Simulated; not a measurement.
What is wrong with this input? (TiO)

Someone meant to compute TiO with PBEsol, plane waves and PAW and wrote this input.

```yaml
crystal:
  lattice:
    - [2.8516080131, 0.0, 0.0]
    - [-1.4258040066, 2.469564981, 0.0]
    - [0.0, 0.0, 5.567503]
  atoms:
    - { symbol: Ti, position: [0.3333333333, 0.6666666667, 0.25] }
    - { symbol: Ti, position: [0.6666666667, 0.3333333333, 0.75] }
    - { symbol: O, position: [0.0, 0.0, 0.0] }
    - { symbol: O, position: [0.0, 0.0, 0.5] }
basis:
  ecutwfc: 420
kpoints:
  mp_grid: { grid: [18, 18, 8] }
hamiltonian:
  xc: pbesol
scf:
  occupations: { method: gaussian, width: 0.1 }
  max_iter: 3
output:
  forces: true
  stress: true
  eigenvalues: true
```

Command:

```bash
dft run input.yaml --threads 1 --pin off --max-ram 2560MiB --backend cpu --events-out ev --progress --plain --runs-dir out
```

Output, shortened (HF is the Harris–Foulkes energy, dr2 the density residual in eV):

```text
Pseudopotential: Ti, paw, valence charge 12, recommended cutoff 420 eV (normal)
Pseudopotential: O, paw, valence charge 6, recommended cutoff 420 eV (normal)
Crystal: 4 atoms, lattice volume = 39.208 Å³
Basis set: ecut = 420 eV, 799 PW (Γ), exchange–correlation on 40×40×80 points (8 copies of the dense FFT grid, shifted against one another)
Bands: 22, of which v1, the nominal top of the filled ones, is band 18 counted from 1 (17 counted from 0)
Symmetry: 24 space group operations
Space group: P63/mmc (ITA 194), of the structure as read, at distance tolerance 3.4e-5 Å
k-points: 185 of 2592
PAW frozen core: Ti, regenerated for the run's functional, and the local potential with it (the file was generated under x = pbe(κ = 0.804, μ = 0.2195), c = pbe(β = 0.0667))
PAW frozen core: O, regenerated for the run's functional, and the local potential with it (the file was generated under x = pbe(κ = 0.804, μ = 0.2195), c = pbe(β = 0.0667))
Initial density: superposition of atomic densities, corrected by the library's trained network
SCF iter   1: HF=-6074.675879 eV  Δρ=2.09e-2  dr2=1.17e-1
SCF iter   2: HF=-6074.648696 eV  Δρ=8.13e-3  dr2=1.41e-2
SCF iter   3: HF=-6074.646268 eV  Δρ=3.50e-3  dr2=3.39e-3
Error: did not converge after 3 iterations: dr2 = 3.39e-3 (threshold 1.00e-7), under the density mixer `msr1`, which `scf.mixing.algorithm: auto` chose by the deck's other keys (type `scf.mixing.algorithm: msr1` to keep it); raise `scf.max_iter`, which need not help a stalled SCF …
```

**Question.** Which fault does the input hold?
A. A charge on a gapped cell under fixed occupations
B. Too few SCF iterations allowed
C. Two atoms' positions swapped
D. A smearing wider than the gap allows
E. Cartesian positions typed as fractional ones

**Answer.** B. The limit came before the density residual met its threshold. The cure is a higher or no limit.

The change to the input:

```diff
 scf:
-  max_iter: 3
```

The mended run converges, with no gap, a pressure of -10.00 GPa.

Time of the mended run: 15 s on 1 thread of Intel(R) Xeon(R) Platinum 8259CL CPU @ 2.50GHz (Skylake/Cascade Lake), with other jobs on the host, peak memory 0.46 GiB.

This form isn't the usual stable structure of the compound.